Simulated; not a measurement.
# GaAs: Si on a Ga site

The calculation used DFT LDA, scalar-relativistic, plane waves, PAW. Run with 420 eV cutoff, 2×2×2 k-mesh, Gaussian smearing of 0.02 eV, collinear spin in charge 0 alone.

Host crystal, relaxed:

```
CELL_PARAMETERS angstrom
0.00000 2.80169 2.80169
2.80169 0.00000 2.80169
2.80169 2.80169 0.00000
ATOMIC_POSITIONS crystal
Ga 0.00000 0.00000 0.00000
As 0.75000 0.75000 0.75000
```

Supercell of 54 atoms, rows in host cell vectors: 0 3 0; 0 0 3; 3 0 0. Atoms relax at the host's cell from a start displaced at random by 0.06 Å near the defect, so other minima may exist. The cell is small, so energies carry finite-size errors of tenths of an eV. The host's Kohn–Sham gap is 0.49 eV. Charged cells are corrected for image charges with the computed static dielectric tensor (mean 15.8) and aligned with the host's potential at far atoms (alignment terms reach 0.03 eV; the program doubts the alignment in some charges, where it is up to 0.03 eV). No band-filling term is added, and the Fermi level counts from the host's valence band top.

Starting moments were lost in some runs.

Defect: Si on a Ga site set at (0.000, 0.000, 0.000) of the host cell. Before relaxation its nearest neighbours are 4 As at 2.43 Å.

| charge | over the neutral state (eV) | moment (μB) | largest move (Å) | atoms near the site |
| --- | --- | --- | --- | --- |
| +1 | -0.58 | 0.00 | 0.04 | 4 As at 2.39 Å |
| 0 | 0.00 | 0.00 | 0.04 | 4 As at 2.39 Å |

Among the charges computed the stable one is +1 at the valence band top and stays so across the gap. In charge 0 the extra carrier would gain by moving to a band edge of the host, so it isn't bound in the gap. In charge 0 the cell has partly filled bands: a level of the defect may be part filled, the carrier may sit in the host's bands, or levels may cross between the k points, so transitions that involve it are doubtful.

Cost: 3 runs of about 3.4 core-hours in all, on Intel Xeon Processor @ 2.50GHz (Skylake/Cascade Lake) (shared hosts).